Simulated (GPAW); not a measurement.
# CuF2 (I4/mmm) in GPAW: single point with LDA

Aim: the single point of CuF2 with LDA.

Program: GPAW 26.7.0. These are calculated values, not measurements. Logs are shortened: lines on timing, memory, paths and dates and some standing lists are left out, and cuts for length are marked. The log counts tension as positive stress, the text compression.

## Step 1: The structure

It takes space group I4/mmm (No. 139, tetragonal). The conventional cell has a = 3.733 Å, b = 3.733 Å, c = 11.934 Å, α = 90.00°, β = 90.00°, γ = 90.00°. Cu (site symmetry 4/mmm) has 4 F at 1.87 Å as nearest neighbours. F (site symmetry mmm) has 2 Cu at 1.87 Å as nearest neighbours.

The cell comes from a database or a generator and needn't be the stable form of this composition.

## Step 2: Single point, LDA

The input, run.py:

```python
from ase import Atoms
from ase.dft.bandgap import bandgap
from ase.io import write
from ase.units import GPa
from gpaw import GPAW, PW

atoms = Atoms(['Cu', 'F', 'F'],
              cell=[[-1.866399, 1.866399, 5.966931],
                    [1.866399, -1.866399, 5.966931],
                    [1.866399, 1.866399, -5.966931]],
              scaled_positions=[[0.0, 0.0, 0.0],
                                [0.0, 0.5, 0.5],
                                [0.5, 0.0, 0.5]],
              pbc=True)

calc = GPAW(mode=PW(600),
            xc='LDA',
            kpts={'size': (8, 8, 8), 'gamma': True},
            occupations={'name': 'fermi-dirac', 'width': 0.05},
            nbands=25,
            maxiter=120,
            txt='gpaw.txt')
atoms.calc = calc
energy = atoms.get_potential_energy()
forces = atoms.get_forces()
stress = atoms.get_stress()
calc.write('gs.gpw')
write('result.traj', atoms)
print(f'Energy: {energy:.6f} eV')
print('Forces (eV/A):')
print(forces.round(4))
print('Stress (GPa):', (stress / GPa).round(3))
print('Fermi level:', round(calc.get_fermi_level(), 4), 'eV')
print(f'Gap: {bandgap(calc)[0]:.4f} eV, direct: {bandgap(calc, direct=True)[0]:.4f} eV')
```

Potentials or basis: the program's PAW data sets (release 1.2.1) made for this functional, pw.

Run with:

```
$ OMP_NUM_THREADS=1 python run.py
```

gpaw.txt:

```text
__  _  _
 | _ |_)|_||  |
 |__||  | ||/\| - 26.7.0

Input parameters:
  mode=PW(ecut=600.0),
  kpts=MonkhorstPack(size=(8, 8, 8), gamma=True),
  maxiter=120,
  nbands=25,
  occupations=Occupations(name='fermi-dirac', width=0.05),
  xc=XC(name='LDA')

Diagonalizing LCAO Hamiltonian
Converting LCAO to pw mode

        F
       Cu   F

Atoms  # Å, Bohr magnetons
|   | symbol |        x |        y |        z |    initial magnetic moments |
|---|--------|----------|----------|----------|-----------------------------|
| 0 |     Cu | 0.000000 | 0.000000 | 0.000000 | ( 0.0000,  0.0000,  0.0000) |
| 1 |      F | 1.866399 | 0.000000 | 0.000000 | ( 0.0000,  0.0000,  0.0000) |
| 2 |      F | 0.000000 | 1.866399 | 0.000000 | ( 0.0000,  0.0000,  0.0000) |

Unit cell  # Å
| periodic |         x |         y |         z |  lengths |     angles |
|----------|-----------|-----------|-----------|----------|------------|
|      yes | -1.866399 |  1.866399 |  5.966931 | 6.524658 | 146.756376 |
|      yes |  1.866399 | -1.866399 |  5.966931 | 6.524658 | 146.756376 |
|      yes |  1.866399 |  1.866399 | -5.966931 | 6.524658 |  47.724644 |

Number of symmetries: 16
Symmetry operations  # r_c * U_cc + t_c -> r_c
|    | kind |            matrix            |
|----|------|------------------------------|
|  0 |  σ   |  1, 1, 1,  0, 0,-1,  0,-1, 0 |
|  1 |  C4  |  1, 1, 1,  0, 0,-1, -1, 0, 0 |
|  2 |  E   |  1, 0, 0,  0, 1, 0,  0, 0, 1 |
|  3 |  σ   |  1, 0, 0,  0, 1, 0, -1,-1,-1 |
|  4 |  σ   |  0, 1, 0,  1, 0, 0,  0, 0, 1 |
|  5 |  C2  |  0, 1, 0,  1, 0, 0, -1,-1,-1 |
|  6 |  C2  |  0, 0, 1, -1,-1,-1,  1, 0, 0 |
|  7 |  S4  |  0, 0, 1, -1,-1,-1,  0, 1, 0 |
|  8 |  C4  |  0, 0,-1,  1, 1, 1,  0,-1, 0 |
|  9 |  σ   |  0, 0,-1,  1, 1, 1, -1, 0, 0 |
| 10 |  σ   |  0,-1, 0, -1, 0, 0,  1, 1, 1 |
| 11 |  C2  |  0,-1, 0, -1, 0, 0,  0, 0,-1 |
| 12 |  C2  | -1, 0, 0,  0,-1, 0,  1, 1, 1 |
| 13 |  i   | -1, 0, 0,  0,-1, 0,  0, 0,-1 |
| 14 |  S4  | -1,-1,-1,  0, 0, 1,  1, 0, 0 |
| 15 |  C2  | -1,-1,-1,  0, 0, 1,  0, 1, 0 |

BZ-sampling:
  Number of BZ points: 512
  Number of IBZ points: 59

  Monkhorst-Pack size: [8, 8, 8]
  Monkhorst-Pack shift: [0.0625, 0.0625, 0.0625]

K-points  # in reciprocal-cell coordinates
|     |                                coordinates |     weight |
|-----|--------------------------------------------|------------|
|   0 | (  0.00000000,   0.00000000,   0.00000000) | 0.00195312 |
|   1 | (  0.12500000,  -0.12500000,   0.00000000) | 0.00781250 |
|   2 | (  0.12500000,  -0.12500000,   0.12500000) | 0.00781250 |
|   3 | (  0.12500000,   0.00000000,   0.00000000) | 0.01562500 |
|   4 | (  0.12500000,   0.12500000,  -0.12500000) | 0.00390625 |
|   5 | (  0.25000000,  -0.25000000,   0.00000000) | 0.00781250 |
|   6 | (  0.25000000,  -0.25000000,   0.12500000) | 0.01562500 |
|   7 | (  0.25000000,  -0.25000000,   0.25000000) | 0.00781250 |
|   8 | (  0.25000000,  -0.12500000,   0.00000000) | 0.03125000 |
|   9 | (  0.25000000,  -0.12500000,   0.12500000) | 0.01562500 |
| ... |                                            |            |
|  58 | (  0.50000000,   0.50000000,   0.50000000) | 0.00195312 |

Plane wave coefficients: 2812
Cutoff: 600.0 eV

Spin-components: 1 (collinear spins)
Bands:           25
Projectors:      16
Spin-degeneracy: 2
Datatype:        complex128

Parallelization:
  kpt:    1
  domain: 1
  band:   1

Density:
  Valence electrons: 25.0
  Components: 1
  Grid points: [40 40 40]
  Charge: 0.0  # |e|

Potential:
  Grid points: [40 40 40]

species:
  Cu:
    name:    Copper
    Z:       29.0
    valence: 11
    core:    18
    charge:  0.0  # [|e|]
    compensation charges:
      type: gauss
      rc: 0.33  # [Å]
      lmax: 2
    cutoffs:
      filter: 2.06  # [Å]
      core: 2.43  # [Å]
    projectors
    | kind |    occ | energy [eV] | rcut [Å] |
    |------|--------|-------------|----------|
    |   4s |  1.000 |      -4.857 |    1.164 |
    |   4p |  0.000 |      -0.783 |    1.164 |
    |   3d | 10.000 |      -5.324 |    1.058 |
    |    s |        |      22.354 |    1.164 |
    |    p |        |      26.429 |    1.164 |
    |    d |        |      21.887 |    1.058 |

    Using partial waves for Cu as LCAO basis

  F:
    name:    Fluorine
    Z:       9.0
    valence: 7
    core:    2
    charge:  0.0  # [|e|]
    compensation charges:
      type: gauss
      rc: 0.20  # [Å]
      lmax: 2
    cutoffs:
      filter: 1.14  # [Å]
      core: 0.74  # [Å]
    projectors
    | kind |    occ | energy [eV] | rcut [Å] |
    |------|--------|-------------|----------|
    |   2s |  2.000 |     -29.647 |    0.635 |
    |   2p |  5.000 |     -11.293 |    0.635 |
    |    s |        |      -2.435 |    0.635 |
    |    p |        |      15.918 |    0.635 |
    |    d |        |       0.000 |    0.635 |

    Using partial waves for F as LCAO basis

Reference energy: -50349.014632  # eV

eigensolver:
  PPCG
  Converge bands: occupied
  niter=2

density mixing:
  MSR1-Mixer
  Pratt-step length: 0.05
  Maximum mixing coefficient: 0.75
  Old densities: 10
  SVD Regularization: 0.005
  Good broyden scale: 1.0
  Trust region scale: 1.0
  Backstep threshold: 4.0
  History deletion threshold: 6.0
  Fourier metric: weight=20.0, sigma=0.015

occupation numbers:
  Fermi-Dirac:
    width: 0.0500  # eV

poisson solver:
  ecut: 4800.0  # eV

xc functional:
  name: None

convergence criteria:
- Maximum [total energy] change in last 3 cyles: 0.0005 eV / valence electron
- Maximum integral of absolute [dens]ity change: 0.0001 electrons / valence electron
- Maximum integral of absolute [eigenst]ate change: 4e-08 eV^2 / valence electron
maximum number of iterations: 120

SCF iterations
|iter     | |      energy | eigst |  dens |
|---------|-|-------------|-------|-------|
|iter:   1| |  -16.232887 | -0.31 |       |
|iter:   2| |  -15.166398 | -1.53 | -1.03 |
|iter:   3| |  -13.069527 | -0.63 | -1.10 |
|iter:   4| |  -12.971244 | -2.47 | -1.51 |
|iter:   5| |  -12.928085 | -2.75 | -1.74 |
|iter:   6| |  -12.927921 | -4.53 | -2.75 |
|iter:   7| |  -12.927889c| -5.52 | -3.10 |
|iter:   8| |  -12.927883c| -6.19 | -3.83 |
|iter:   9| |  -12.927883c| -7.94c| -4.35c|

Converged in 9 steps
Energy contributions relative to reference atoms: (reference = -50349.014632)

Energy contributions:
  Kinetic:           1.773761
  Coulomb:          -4.877394
  Zero:              0.434890
  External:          0.000000
  Xc:              -10.253412
  Entropy:          -0.011456
  Spinorbit:         0.000000
  ----------------------------
  Free energy:     -12.933611
  Extrapolated:    -12.927883

dipole moment: (-4.055930, -4.055930, -48.533495)  # |e|*Ang

Fermi level: -3.410
Eigenvalues  # (at kpt = [0.000, 0.000, 0.000])
| band index |      eig [eV] | occ [0-2] |
|------------|---------------|-----------|
|          0 |       -25.562 |     2.000 |
|        ... |               |           |
|          5 |        -5.944 |     2.000 |
|          6 |        -5.733 |     2.000 |
|          7 |        -5.733 |     2.000 |
|          8 |        -5.371 |     2.000 |
|          9 |        -4.973 |     2.000 |
|         10 |        -4.973 |     2.000 |
[... 8 lines left out ...]
|         19 |        11.672 |     0.000 |
|         20 |        12.105 |     0.000 |
|        ... |               |           |
|         24 |        15.738 |     0.000 |

No gap
No difference between direct/indirect transitions

Forces  # eV/Ang
|        x |       y |        z |
|----------|---------|----------|
| -0.00000 | 0.00000 | -0.00000 |  # Cu   0
|  0.00000 | 0.00000 |  0.00000 |  # F    1
|  0.00000 | 0.00000 |  0.00000 |  # F    2

Stress tensor  # eV/Ang^3
|        x |         y |         z |
|----------|-----------|-----------|
| 0.025092 |  0.000000 |  0.000000 |
| 0.000000 |  0.025092 | -0.000000 |
| 0.000000 | -0.000000 |  0.001421 |

# Writing to gs.gpw (mode='')
```

It took 93 s on 1 thread of AMD EPYC 7R43 (Zen 3), shared host; peak memory 0.29 GiB.

Results:

* Free energy: -12.9336 eV
* Pressure: -2.8 GPa
* Band gap on the k mesh: none (metal or under the smearing width)

Stress tensor (GPa, compression positive):
```
-4.02  0.00  0.00
 0.00 -4.02  0.00
 0.00  0.00 -0.23
```

Levels at points of the mesh, in eV from the Fermi level:
| k point | band 11 | band 12 | band 13 | band 14 | band 15 | band 16 |
| --- | --- | --- | --- | --- | --- | --- |
| (0.00, 0.00, 0.00) | -1.56 | -1.53 | -1.37 | 3.78 | 7.66 | 8.40 |
| (0.50, 0.00, 0.50) | -0.72 | -0.49 | -0.23 | 6.82 | 7.21 | 8.87 |
| (0.50, 0.50, 0.00) | -0.48 | -0.48 | 1.71 | 7.64 | 8.87 | 9.82 |
| (0.50, 0.50, 0.50) | -1.56 | -1.53 | -1.36 | 4.42 | 5.58 | 11.26 |

Caveat: with these Cu and Au data sets, volumes or pressures lay over 1.5 % or 2 GPa off other programs in two to four cells of ten; the cutoff is short for stress and forces, so pressures can be off by a GPa or more; an odd number of electrons without spin polarisation forces a metal; a magnetic or distorted state may lie lower; the run has no spin polarisation; semilocal functionals often make such compounds metallic where correlation or magnetic order opens a gap, which also shifts bond lengths; the program warned that so skewed a cell can give wrong results.
